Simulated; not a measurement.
Cold compression of SbAs

```
Sb As
1.0
     2.03271    1.17359    3.71659
    -2.03271    1.17359    3.71659
     0.00000   -2.34718    3.71659
Sb As
1 1
Direct
  0.77090 0.77090 0.77090
  0.22910 0.22910 0.22910
```

The base volume is that of a database entry, so it needn't be at zero pressure; the structure needn't be the stable phase, at rest or compressed.

Its volume is scaled at fixed shape and fractional positions.

Computed with an electronic-structure code; functional PBE, scalar-relativistic. Settings: a Γ-centred 11×11×11 k mesh, Fermi–Dirac smearing of 0.05 eV, no spin polarisation. Methods: LAPW: all electrons, basis error target 1 meV/atom; PAW: frozen-core files, cutoff 420 eV; crystal datasets: all electrons, by PAW datasets that the program makes for each cell.

Energies are extrapolated to zero smearing and count from the unscaled cell; pressure is positive in compression; gaps take the mesh and a band path. No temperature or zero-point motion is included.

Spin–orbit coupling is left out, which matters for the heavy atoms.

```
V/V0  V (Å³/atom)  P LAPW (GPa)  ΔE LAPW (eV/atom)  P PAW − LAPW (GPa)  ΔE PAW − LAPW (meV/atom)
1.00        26.60          1.17              0.000               -0.01                       0.0
0.70        18.62          49.4              0.935                0.03                       0.3
0.55        14.63         136.8              3.067                0.14                       2.3
0.45        11.97             ?                  ?                0.41                       6.5
```

(1) What belongs in the row "0.45", column "P LAPW (GPa)"?

(2) What belongs in the row "0.45", column "ΔE LAPW (eV/atom)"?

(3) At the smallest volume, how far do crystal datasets lie from LAPW in pressure and in the largest force component?

## Answers

(1) 280.5.

(2) 6.369.

(3) crystal datasets: 0.00 GPa, 0.001 eV/Å, on a LAPW pressure of 280.5 GPa.

Cost: 9 timed runs behind this (inputs of 2 atoms) needed 8.1 to 92 s of wall time each (median 45 s), on one thread of Intel Xeon Platinum 8488C (Sapphire Rapids). Launch command: `dft run input.yaml --threads 1 --pin off --max-ram 2048MiB --backend cpu --events-out ev --progress --plain --runs-dir out`. The hosts were shared, so the times are rough. The program was a development build.
